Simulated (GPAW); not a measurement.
The system is SnTe.

```
Te Sn
1.0
     0.00000    3.15085    3.15085
     3.15085    0.00000    3.15085
     3.15085    3.15085    0.00000
Te Sn
1 1
Direct
  0.50000 0.50000 0.50000
  0.00000 0.00000 0.00000
```

```yaml
Program: GPAW 26.7.0
Task: relaxation of cell and atoms
Functional: PBEsol
Dispersion: D3(BJ)+ATM
Potentials_or_basis: PAW data sets generated in the run's folder for this functional
Cutoff: 600 eV
Basis: pw
k_mesh: 7 × 7 × 7
Occupations: fermi-dirac, width 0.05 eV
Spin: no spin polarisation
```

At the start: pressure -2.5 GPa; volume 31.28 Å³/atom.

**Question.** Where does the relaxation end?

**Answer.** Over 4 steps the energy falls by 13.0 meV/atom and the volume is 29.66 Å³/atom (-5.2 %); space group Fm-3m (No. 225, to 0.05 Å).

Step by step:
```csv
step,energy change (eV),largest force (eV/Å),pressure (GPa),volume (Å³)
1,0.0000,0.0000,-2.46,62.56
2,-0.0089,0.0000,-2.03,61.92
3,-0.0258,0.0000,0.17,59.13
4,-0.0259,0.0000,-0.01,59.33
```

Final structure:
```xyz
2
Lattice="0.0000 3.0956 3.0956 3.0956 0.0000 3.0956 3.0956 3.0956 0.0000" Properties=species:S:1:pos:R:3 pbc="T T T"
Te    3.0956    3.0956    3.0956
Sn    0.0000    0.0000    0.0000
```

Caveat: the real-space grid changes only in steps as the cell moves.

Time and hardware: the GPAW run behind this (2 atoms in its input) took 93 s on one thread of Intel Xeon Platinum 8375C (Ice Lake). The host was shared with other jobs, which can slow a run.
